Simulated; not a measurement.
**Computed properties of Ta₂O₅ (Pbam)**

All numbers come from a plane-wave code. No magnetic order and no zero-point or thermal motion.

Ta₂O₅ (Pbam) from a database structure, relaxed with r2SCAN. The symmetry is Pbam (No. 55, orthorhombic); conventional cell a = 5.597 Å, b = 12.129 Å, c = 3.563 Å, 17.28 Å³ an atom. Ta has 5 O at 1.81–2.05 Å; O has 2 Ta at 1.92 Å; O has 2 Ta at 1.81–2.05 Å; O has 2 Ta at 1.91 Å.

```
CELL_PARAMETERS angstrom
5.59717 0.00000 0.00000
0.00000 12.12946 0.00000
0.00000 0.00000 3.56264
ATOMIC_POSITIONS crystal
Ta 0.14712 0.85760 0.50000
Ta 0.85288 0.14240 0.50000
Ta 0.64712 0.64240 0.50000
Ta 0.35288 0.35760 0.50000
O 0.26392 0.88197 0.00000
O 0.73608 0.11803 0.00000
O 0.76392 0.61803 0.00000
O 0.23608 0.38197 0.00000
O 0.38187 0.72795 0.50000
O 0.61813 0.27205 0.50000
O 0.88187 0.77205 0.50000
O 0.11813 0.22795 0.50000
O 0.00000 0.00000 0.50000
O 0.50000 0.50000 0.50000
```

Relaxed lattice by functional, symmetry kept:
```csv
functional,k mesh,a (Å),b (Å),c (Å),volume (Å³/atom)
PBE,4×2×6,5.791,12.034,3.615,17.99
r2SCAN,4×2×6,5.597,12.129,3.563,17.28
PBEsol,4×2×6,5.709,11.987,3.571,17.45
```

Gaps on the r2SCAN cell, each the least over its mesh and the special points:
```csv
level,k mesh,gap (eV),kind,edges,least direct gap (eV)
PBE,6×2×8,3.15,direct,Z,3.15
PBE+SOC,6×2×8,3.11,direct,Z,3.11
r2SCAN,6×2×8,3.56,direct,Z,3.56
HSE06,4×2×4,4.60,direct,Z,4.60
PBE0,4×2×4,5.36,direct,Z,5.36
```
PBE: smearing of 0.02 eV; the others have fixed occupations.
Wave cutoffs: 420 eV, 500 eV (r2SCAN).

HSE06 gives a direct gap of 4.60 eV at Z. Spin-orbit coupling changes the PBE gap by -0.035 eV, to 3.11 eV.

r2SCAN covers 29 % of the step from PBE to HSE06. Spin-orbit coupling moves the least or the direct gap by up to 0.04 eV, so it can be left out where a tenth of an eV counts. All these functionals give a gap of the same kind, direct.

r2SCAN (ground state on 4×2×6): The clamped-ion dielectric constant comes out as 3.16, 3.85 and 3.94 along x, y and z. Born charges, averaged over directions: Ta +6.30, O -2.77 to -2.36 e. The program notes that the ground state's band table doesn't vouch for all the bands that the response reads.

On the PBEsol cell (a = 5.709 Å, b = 11.987 Å, c = 3.571 Å), with PBEsol: The zone-centre optical frequencies run from 48 to 1007 cm⁻¹, none imaginary (the rest of the zone wasn't tested). With the long-range field the highest mode reaches 1011 cm⁻¹. The clamped-ion dielectric constant comes out as 3.40, 4.11 and 4.28 along x, y and z. With the ions relaxed, ε⁰ is 7.4, 18.1 and 12.9 along x, y and z. Born charges, averaged over directions: Ta +6.33, O -2.77 to -2.36 e. The program notes that the ground state's band table doesn't vouch for all the bands that the response reads.

Only the levels marked +SOC include spin-orbit coupling.

The meshes of the hybrids are coarse, so their gaps aren't converged to the digits shown.

Timing: 10 timed runs behind this needed 13 s to 2 min of wall time each (median 64 s), on one NVIDIA H100 GPU, with 2 threads of AMD EPYC 7R13 (Zen 3). For example: r2SCAN single point (14 atoms), 13 s; PBE band structure (14 atoms), 28 s; PBEsol phonon run, 57 s; r2SCAN relaxation (14 atoms), 70 s; PBE relaxation (14 atoms), 2 min; PBE0 single point (14 atoms), 2 min. This isn't a like-for-like benchmark. The hosts were shared, and the program was a development build.
